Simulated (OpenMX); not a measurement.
## BiO: single point with PBE

BiO:

```
Bi O
1.0
     1.99990    1.15464    3.12233
    -1.99990    1.15464    3.12233
     0.00000   -2.30928    3.12233
Bi O
1 1
Direct
  0.01275 0.01341 0.99617
  0.26991 0.27340 0.26041
```

The cell comes from a database or a generator and needn't be the stable form of this composition.

The cell isn't the ideal one: atoms moved at random, drawn with an rms of 0.05 Å.

```json
{
 "Program": "OpenMX 3.8.5",
 "Task": "single point",
 "Functional": "PBE",
 "Potentials or basis": "OpenMX 2013 PBE set, Bi8.0-s3p2d2f1, O6.0-s2p2d1, grid cutoff 500 Ry",
 "k mesh": "9 × 9 × 9",
 "Occupations": "fermi-dirac, width 0.05 eV",
 "Spin": "no spin polarisation",
 "Mixing scheme": "rmm-diisk",
 "SCF threshold": "1e-08 Ha",
 "Solver": "band",
 "Max SCF cycles": "100"
}
```

```
Pressure               : 3.2 GPa
Largest force          : 0.031 eV/Å
Band gap on the k mesh : none (metal or under the smearing width)
Mulliken charges       : Bi +0.35; O -0.35 e
```

Forces in eV/Å, atoms in the order of the input:
```
Bi  -0.008 -0.013 -0.019
O    0.009  0.021  0.022
```

Levels at points of the mesh, in eV from the Fermi level:
```csv
k point,band 8,band 9,band 10,band 11,band 12,band 13
"(0.00, 0.00, 0.00)",-4.40,-4.34,-4.10,1.96,2.02,2.28
```

It took 100 s on 1 thread of AMD EPYC 9R45 96-Core Processor (Zen 5), on a shared host, peak memory 1.3 GiB.

Caveat: Mulliken charges move with the basis; spin-orbit coupling is left out, which moves the levels of the heavy elements; the basis of atomic orbitals isn't converged, which shifts pressures, moduli and gaps; an odd number of electrons without spin polarisation forces a metal; a magnetic or distorted state may lie lower.
